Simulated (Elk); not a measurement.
# Eigenvalues along a path: TiOs, speed of light × 5

```xyz
2
Lattice="3.0800 0.0000 0.0000 0.0000 3.0800 0.0000 0.0000 0.0000 3.0800" Properties=species:S:1:pos:R:3 pbc="T T T"
Ti    1.5400    1.5400    1.5400
Os    0.0000    0.0000    0.0000
```

The cell is entry 1537945 of the Crystallography Open Database, unrelaxed.

All numbers are LDA results (with spin–orbit coupling) from Elk 11.2.3 (with local patches), with a Γ-centred 10×10×10 k mesh, Fermi–Dirac smearing of 0.054 eV, R·Kmax = 7.5, lmax = 8, sphere radii Ti 2.21, Os 2.57 bohr, no spin polarisation. Methods: all-electron APW+lo with Dirac cores.

This run: speed of light scaled by 5.

The speed of light is scaled for the sake of the experiment; factors under 1 make relativity stronger than in nature.

Elk adds spin–orbit coupling in a second variation, which leaves splittings of heavy p states low (gaps of thallium halides came out 0.2 eV above those of Dirac's equation). Elk's basis wasn't converged run by run.

Path points, in fractions of the reciprocal vectors: Γ (0.000, 0.000, 0.000), X (0.000, 0.500, 0.000), M (0.500, 0.500, 0.000), R (0.500, 0.500, 0.500). The distance column jumps between branches of the path. Levels in eV from the Fermi level; bands 31 to 54, counted from the lowest band of the run. The gap is zero.

```
# k(1/Å) point b31 b32 b33 b34 b35 b36 b37 b38 b39 b40 b41 b42 b43 b44 b45 b46 b47 b48 b49 b50 b51 b52 b53 b54
0.000 Γ -6.92 -6.92 -5.53 -5.53 -5.53 -5.53 -1.69 -1.69 -1.69 -1.69 -1.67 -1.67 1.53 1.53 1.53 1.53 3.38 3.38 3.38 3.38 3.39 3.39 9.49 9.49
0.204 - -6.71 -6.71 -5.43 -5.43 -5.35 -5.35 -1.73 -1.73 -1.72 -1.72 -1.61 -1.61 1.32 1.32 1.61 1.61 2.98 2.98 2.99 2.99 3.26 3.26 8.86 8.86
0.408 - -6.14 -6.14 -5.14 -5.14 -4.84 -4.84 -1.81 -1.81 -1.80 -1.80 -1.38 -1.38 0.74 0.74 1.82 1.82 2.13 2.13 2.14 2.14 2.90 2.90 7.33 7.33
0.612 - -5.37 -5.37 -4.70 -4.70 -4.09 -4.09 -1.92 -1.92 -1.90 -1.90 -1.05 -1.05 -0.04 -0.04 1.31 1.31 1.32 1.32 2.08 2.08 2.42 2.42 5.61 5.61
0.816 - -4.70 -4.70 -4.22 -4.22 -3.31 -3.31 -1.98 -1.98 -1.96 -1.96 -0.78 -0.78 -0.70 -0.70 0.74 0.74 0.74 0.74 1.91 1.91 2.35 2.35 4.18 4.18
1.020 X -4.43 -4.43 -3.97 -3.97 -2.94 -2.94 -2.00 -2.00 -1.98 -1.98 -1.12 -1.12 -0.53 -0.53 0.53 0.53 0.53 0.53 1.69 1.69 2.49 2.49 3.53 3.53
1.224 - -4.39 -4.39 -3.83 -3.83 -3.42 -3.42 -2.19 -2.19 -1.83 -1.83 -1.22 -1.22 -0.54 -0.54 0.58 0.58 1.28 1.28 1.98 1.98 2.58 2.58 3.57 3.57
1.428 - -4.54 -4.54 -4.23 -4.23 -3.10 -3.10 -2.63 -2.63 -2.13 -2.13 -1.23 -1.23 0.39 0.39 0.71 0.71 2.30 2.30 2.58 2.58 2.74 2.74 3.60 3.60
1.632 - -4.92 -4.92 -4.79 -4.79 -3.06 -3.06 -2.86 -2.86 -1.87 -1.87 -0.28 -0.28 0.88 0.88 1.18 1.18 2.74 2.74 3.15 3.15 3.24 3.24 3.51 3.51
1.836 - -5.36 -5.36 -4.99 -4.99 -3.37 -3.37 -3.32 -3.32 -0.39 -0.39 0.82 0.82 1.02 1.02 1.69 1.69 2.31 2.31 3.13 3.13 3.71 3.71 3.72 3.72
2.040 M -5.51 -5.51 -5.06 -5.06 -3.48 -3.48 -3.47 -3.47 0.73 0.73 1.14 1.14 1.54 1.54 1.57 1.57 1.89 1.89 2.70 2.70 3.91 3.91 3.92 3.92
2.280 - -5.31 -5.31 -4.96 -4.96 -3.37 -3.37 -3.21 -3.21 -0.59 -0.59 0.40 0.40 1.28 1.28 1.69 1.69 1.86 1.86 3.44 3.44 3.71 3.71 3.88 3.88
2.521 - -4.98 -4.98 -4.68 -4.68 -3.08 -3.08 -2.47 -2.47 -2.21 -2.21 -1.08 -1.08 0.77 0.77 1.37 1.37 1.78 1.78 2.38 2.38 3.78 3.78 5.51 5.51
2.761 - -5.14 -5.14 -4.50 -4.50 -3.60 -3.60 -2.65 -2.65 -2.06 -2.06 -1.50 -1.50 0.78 0.78 1.14 1.14 1.39 1.39 1.67 1.67 3.65 3.65 7.20 7.20
3.002 - -5.88 -5.88 -4.93 -4.93 -4.65 -4.65 -2.18 -2.18 -1.97 -1.97 -1.13 -1.13 1.09 1.09 1.48 1.48 1.58 1.58 1.67 1.67 3.51 3.51 8.50 8.50
3.242 - -6.63 -6.63 -5.37 -5.37 -5.30 -5.30 -1.83 -1.83 -1.74 -1.74 -1.50 -1.50 1.36 1.36 1.54 1.54 2.68 2.68 2.82 2.82 3.42 3.42 9.28 9.28
3.482 Γ -6.92 -6.92 -5.53 -5.53 -5.53 -5.53 -1.69 -1.69 -1.69 -1.69 -1.67 -1.67 1.53 1.53 1.53 1.53 3.38 3.38 3.38 3.38 3.39 3.39 9.49 9.49
3.735 - -6.60 -6.60 -5.32 -5.32 -5.32 -5.32 -1.82 -1.82 -1.80 -1.80 -1.44 -1.44 1.45 1.45 1.45 1.45 2.41 2.41 3.19 3.19 3.20 3.20 9.67 9.67
3.987 - -5.75 -5.75 -4.72 -4.72 -4.72 -4.72 -2.22 -2.22 -2.21 -2.21 -1.21 -1.21 1.12 1.12 1.36 1.36 1.36 1.36 2.75 2.75 2.75 2.75 9.92 9.92
4.240 - -4.64 -4.64 -3.87 -3.87 -3.87 -3.87 -2.78 -2.78 -2.78 -2.78 -2.25 -2.25 1.46 1.46 1.46 1.46 1.95 1.95 2.28 2.28 2.28 2.28 9.92 9.92
4.492 - -4.04 -4.04 -3.41 -3.41 -3.39 -3.39 -2.85 -2.85 -2.84 -2.84 -2.72 -2.72 1.54 1.54 1.54 1.54 2.11 2.11 2.11 2.11 3.91 3.91 9.70 9.70
4.744 - -4.25 -4.25 -3.72 -3.72 -3.71 -3.71 -2.09 -2.09 -2.08 -2.08 -1.94 -1.94 1.28 1.28 1.29 1.29 2.38 2.38 2.39 2.39 6.13 6.13 9.59 9.59
4.997 - -4.10 -4.10 -3.88 -3.88 -3.87 -3.87 -1.55 -1.55 -1.53 -1.53 -1.43 -1.43 0.98 0.98 0.99 0.99 2.68 2.68 2.68 2.68 8.37 8.37 9.87 9.87
5.249 R -3.92 -3.92 -3.92 -3.92 -3.91 -3.91 -1.35 -1.35 -1.32 -1.32 -1.32 -1.32 0.84 0.84 0.84 0.84 2.80 2.80 2.80 2.80 10.20 10.20 10.24 10.24
5.490 - -4.11 -4.11 -3.89 -3.89 -3.87 -3.87 -1.69 -1.69 -1.59 -1.59 -1.14 -1.14 0.90 0.90 1.01 1.01 2.64 2.64 2.72 2.72 8.79 8.79 8.95 8.95
5.730 - -4.39 -4.39 -3.78 -3.78 -3.70 -3.70 -2.39 -2.39 -2.18 -2.18 -0.84 -0.84 1.10 1.10 1.19 1.19 2.22 2.22 2.65 2.65 7.12 7.12 7.20 7.20
5.970 - -4.43 -4.43 -3.54 -3.54 -3.50 -3.50 -3.07 -3.07 -2.73 -2.73 -0.81 -0.81 1.12 1.12 1.38 1.38 1.51 1.51 2.65 2.65 5.46 5.46 5.51 5.51
6.211 - -4.10 -4.10 -3.86 -3.86 -3.57 -3.57 -3.12 -3.12 -2.34 -2.34 -1.08 -1.08 0.57 0.57 0.88 0.88 1.60 1.60 2.59 2.59 3.84 3.84 4.14 4.14
6.451 - -4.28 -4.28 -3.87 -3.87 -3.46 -3.46 -2.51 -2.51 -1.56 -1.56 -1.38 -1.38 -0.44 -0.44 0.63 0.63 1.33 1.33 2.06 2.06 2.70 2.70 3.60 3.60
6.692 X -4.43 -4.43 -3.97 -3.97 -2.94 -2.94 -2.00 -2.00 -1.98 -1.98 -1.12 -1.12 -0.53 -0.53 0.53 0.53 0.53 0.53 1.69 1.69 2.49 2.49 3.53 3.53
8.134 R -3.92 -3.92 -3.92 -3.92 -3.91 -3.91 -1.35 -1.35 -1.32 -1.32 -1.32 -1.32 0.84 0.84 0.84 0.84 2.80 2.80 2.80 2.80 10.20 10.20 10.24 10.24
8.389 - -4.17 -4.17 -3.87 -3.87 -3.86 -3.86 -2.15 -2.15 -1.09 -1.09 -1.07 -1.07 0.82 0.82 1.05 1.05 2.59 2.59 2.77 2.77 8.81 8.81 8.84 8.84
8.644 - -4.76 -4.76 -3.73 -3.73 -3.71 -3.71 -3.57 -3.57 -0.34 -0.34 -0.32 -0.32 0.78 0.78 1.18 1.18 2.25 2.25 2.74 2.74 6.83 6.83 6.85 6.85
8.899 - -5.30 -5.30 -4.66 -4.66 -3.55 -3.55 -3.54 -3.54 0.74 0.74 0.75 0.75 0.78 0.78 1.17 1.17 1.99 1.99 2.71 2.71 4.96 4.96 4.97 4.97
9.154 M -5.51 -5.51 -5.06 -5.06 -3.48 -3.48 -3.47 -3.47 0.73 0.73 1.14 1.14 1.54 1.54 1.57 1.57 1.89 1.89 2.70 2.70 3.91 3.91 3.92 3.92
```

Time and hardware: the Elk run behind this (2 atoms in its input) took 1.8 min of wall time on one thread of Arm Neoverse V2. Launch command: `OMP_NUM_THREADS=1 elk`. The host was shared with other jobs, which can slow a run.
